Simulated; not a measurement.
**Sc2CCl2 (P-3m1) under strain**

Sc2CCl2 (P-3m1) from a database structure, relaxed with r2SCAN+rVV10 in a plane-wave code. It is trigonal, P-3m1 (No. 164); conventional cell a = 3.427 Å, c = 8.865 Å, 18.03 Å³ an atom. Sc has 3 C at 2.33 Å and 3 Cl at 2.58 Å; C has 6 Sc at 2.33 Å; Cl has 3 Sc at 2.58 Å.

The axes x, y and z are those of this cell:
```xyz
5
Lattice="3.4272 0.0000 0.0000 -1.7136 2.9680 0.0000 0.0000 0.0000 8.8646" Properties=species:S:1:pos:R:3 pbc="T T T"
Sc    1.7136    0.9893    5.6600
Sc    0.0000    1.9787    3.2046
C     0.0000    0.0000    4.4323
Cl    1.7136    0.9893    1.5436
Cl    0.0000    1.9787    7.3211
```

Unstrained: With PBE the valence top lies at Γ and the conduction bottom at M, 0.817 eV higher; the smallest vertical gap, at M, is 1.121 eV. r2SCAN gives an indirect gap of 1.110 eV, from Γ to M; the least direct gap is 1.426 eV at M. With HSE06 the valence top lies at Γ and the conduction bottom at M, 1.635 eV higher; the smallest vertical gap, at M, is 2.012 eV. Meshes: PBE 12×12×4, r2SCAN 12×12×4, HSE06 6×6×2. Strains are changes of length per length, and xy shears are angles. After each strain the atoms were relaxed again with r2SCAN+rVV10 in this cell and within any symmetry left, so distortions that break it or need a larger cell weren't tested; points keep the names that they have in the unstrained zone. Calculated for a static, non-magnetic cell.

Changes of the least gap in eV (an overlap counts as a negative gap):
```tsv
strain	volume change (%)	space group	PBE	r2SCAN	HSE06
isotropic +2.54 % on every length	+7.8	P-3m1	+0.142	+0.144	+0.154
xy shear, engineering strain (angle) +0.7 %	0.0	P-1	-0.020	-0.020	-0.020
isotropic -2.73 % on every length	-8.0	P-3m1	-0.192	-0.193	-0.207
```

Isotropic +2.54 % on every length. HSE06: the gap goes from 1.635 to 1.789 eV (+0.154 eV); with r2SCAN the top three valence levels at Γ, grouped 2+1 from the top over 645 meV, become 2+1 over 486 meV. Stress change with PBE, compression positive: xx -5.00, yy -5.00, zz -1.28 GPa. For HSE06, dE_g/d ln V = 2.0 eV over this step.

Xy shear, engineering strain (angle) +0.7 %. HSE06: the gap goes from 1.635 to 1.615 eV (-0.020 eV); with r2SCAN the top three valence levels at Γ, grouped 2+1 from the top over 645 meV, become 1+1+1 over 665 meV. Stress change with PBE, compression positive: xx 0.00, yy 0.00, zz 0.00, xy -0.45 GPa.

Isotropic -2.73 % on every length. HSE06: the gap goes from 1.635 to 1.428 eV (-0.207 eV); with r2SCAN the top three valence levels at Γ, grouped 2+1 from the top over 645 meV, become 2+1 over 787 meV. Stress change with PBE, compression positive: xx +7.48, yy +7.48, zz +3.37 GPa. For HSE06, dE_g/d ln V = 2.5 eV over this step.

The meshes of the hybrids are coarse, so their gaps aren't converged to the digits shown.

The splittings at Γ are without spin-orbit coupling, which regroups them where it is of like size.

Wall-clock times with 5 atoms in the input: PBE single point (4 runs), 2.3 to 8.9 s each; r2SCAN single point (4 runs), 5.5 to 24 s each; HSE06 single point (4 runs), 45 to 76 s each. They ran on 4 threads of Arm Neoverse V2. Launch command: `dft run input.yaml --threads 4 --pin off --max-ram 4608MiB --backend cpu --events-out ev --progress --plain --runs-dir out`. The times give a sense of scale, and aren't a controlled comparison. The hosts were shared, so the times are rough. The program was a development build.
